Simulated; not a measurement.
**BaO under changes of volume**

One of the cells (20.797 Å³/atom); the others are scaled copies at fixed shape and fractional positions:

```xyz
2
Lattice="0.0000 2.7500 2.7500 2.7500 0.0000 2.7500 2.7500 2.7500 0.0000" Properties=species:S:1:pos:R:3 pbc="T T T"
Ba    0.0000    0.0000    0.0000
O     2.7500    2.7500    2.7500
```

```yaml
Program: an electronic-structure code
Functional: PBE0
Potentials_or_basis: built-in PAW
Cutoff: "420 eV (not typed: the program's choice for these potentials)"
k_mesh: 4 × 4 × 4
Occupations: fermi-dirac, width 0.05 eV
Spin: no spin polarisation
```

```csv
volume (Å³/atom),energy over the lowest point (meV/atom),pressure (GPa),gap on the mesh (eV)
19.549,33.35,7.2,3.72
19.965,17.56,5.0,3.81
20.381,7.04,3.1,3.89
20.797,1.57,1.3,3.97
21.213,0.00,-0.2,4.04
21.629,2.34,-1.6,4.10
22.045,?,?,?
```

What does the run at 22.045 Å³/atom give?

Energy over the lowest point 8.09 meV/atom; pressure -2.9 GPa; gap on the mesh 4.16 eV.

Worked out: A Birch-Murnaghan fit of order 3 (a polynomial in V^(-2/3)) to the other rows has its minimum at 21.16 Å³/atom with B0 = V·E''(V) = 74 GPa and B' = 5.4. It gives 7.87 meV/atom at 22.045 Å³/atom, against the run's 8.09, and -dE/dV = -2.7 GPa, against -2.9. A straight line through the other rows of the gap, of slope 3.78 eV per unit of ln V (its deformation potential), extrapolates to 4.18 eV, against the run's 4.16.

Energies are extrapolated to zero smearing.

Caveats: all runs use coarse meshes; spin-orbit coupling is left out, which moves the levels of the heavy elements; the PAW data sets come from PBE, with cores solved anew for the run's functional, which leaves a small shift of forces and pressure; the thresholds are loose for stress.

A mesh can miss the band edges.

Timing: 7 timed runs behind this (PBE0 single point; inputs of 2 atoms) took 6.7 to 7.9 s of wall time each (median 7.4 s), on 2 threads of Arm Neoverse V1. Launch command: `dft run input.yaml --threads 2 --pin off --max-ram 5632MiB --backend cpu --events-out ev --progress --plain --runs-dir out`. The hosts were shared, so the times are rough. The program was a development build.
